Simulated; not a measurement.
Crystal: VO2.

```xyz
3
Lattice="2.5121 -1.5336 0.0000 2.5121 1.5336 0.0000 -1.5529 0.0000 4.8032" Properties=species:S:1:pos:R:3 pbc="T T T"
V     0.0000    0.0000    0.0000
O     0.0740    0.0000    3.8374
O     3.3972    0.0000    0.9658
```

The cell comes from a database or a generator and needn't be the stable form of this composition.

Base run:

```yaml
Program: an electronic-structure code
Functional: PBEsol
Potentials_or_basis: all-electron LAPW, scalar-relativistic
Cutoff: 411 eV (chosen from the basis error)
Basis_error_allowed: 0.002 eV/atom
k_mesh: 10 × 10 × 6
Occupations: fermi-dirac, width 0.05 eV
Spin: collinear spin, ferromagnetic start
Starting_moments: "[2.0, 0.0, 0.0] μB"
Hubbard_terms: V d U = 2 eV
```

Its results: pressure -10.6 GPa; net moment 1.00 μB per cell; site moments V +0.95; O -0.05 μB; largest force 0.834 eV/Å.

Task: The run is repeated on the same cell with these changes: hubbard terms from V d U = 2 eV to none. What comes out?

Result: Pressure -13.1 GPa; net moment 1.00 μB per cell; site moments V +0.93; O -0.04 μB; largest force 0.802 eV/Å.

Caveats: the magnetic state may not be the lowest (some runs); U is the effective U less J, on atomic orbitals that reach past the spheres (some runs); the density of states is complete only up to the lowest level of the last band computed (some runs).

Timing: of two timed runs behind this (inputs of 3 atoms), the shorter took 33 s of wall time and the longer 3.4 min, on 4 threads of Intel Xeon Platinum 8375C (Ice Lake) or Intel Xeon Platinum 8488C (Sapphire Rapids). Of these: PBEsol band structure, 33 s. The hosts were shared with other jobs. The program was a development build.
